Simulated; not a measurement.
All cells below were computed with PBE (plane-wave PAW, no spin polarisation, atoms fixed as given).

Question: Rank them by pressure, from most stretched to most compressed.
A.
MgO (420 eV, 10×10×10 mesh on the cell that ran, as a rule the primitive one, fermi-dirac 0.0134 eV)
Space group Fm-3m (No. 225). a = 4.389 Å, b = 4.389 Å, c = 4.389 Å, α = 90.00°, β = 90.00°, γ = 90.00°
```
atom  site  symmetry       x       y       z
  Mg    4a      m-3m  0.0000  0.0000  0.0000
   O    4b      m-3m  0.5000  0.0000  0.0000
```
B.
TaAl3 (420 eV, 10×10×10 mesh on the cell that ran, as a rule the primitive one, fermi-dirac 0.1 eV)
Space group I4/mmm (No. 139). a = 3.835 Å, b = 3.835 Å, c = 8.525 Å, α = 90.00°, β = 90.00°, γ = 90.00°
```tsv
atom	site	symmetry	x	y	z
Ta	2b	4/mmm	0.5000	0.5000	0.0000
Al	2a	4/mmm	0.0000	0.0000	0.0000
Al	4d	-4m2	0.5000	0.0000	0.7500
```
C.
KZnP (420 eV, 7×7×3 mesh on the cell that ran, as a rule the primitive one, fermi-dirac 0.1 eV)
Space group P6_3/mmc (No. 194). a = 4.068 Å, b = 4.068 Å, c = 10.085 Å, α = 90.00°, β = 90.00°, γ = 120.00°
```json
{"atom": "P", "site": "2d", "symmetry": "-6m2", "x": "0.3333", "y": "0.6667", "z": "0.7500"}
{"atom": "Zn", "site": "2c", "symmetry": "-6m2", "x": "0.3333", "y": "0.6667", "z": "0.2500"}
{"atom": "K", "site": "2a", "symmetry": "-3m.", "x": "0.0000", "y": "0.0000", "z": "0.5000"}
```

Answer: A (-11.5 GPa), C (1.3 GPa), B (2.4 GPa).

Origins: TaAl3, a database entry at a rescaled volume; KZnP, a database entry at a rescaled volume; MgO, a database entry at a rescaled volume. Caveats for one or more cells: atoms or cell far from equilibrium.

Cost: 3 timed runs behind this (inputs of 2 to 6 atoms) took 10 to 64 s of wall time each, on one thread (processor not recorded). The program was a development build.
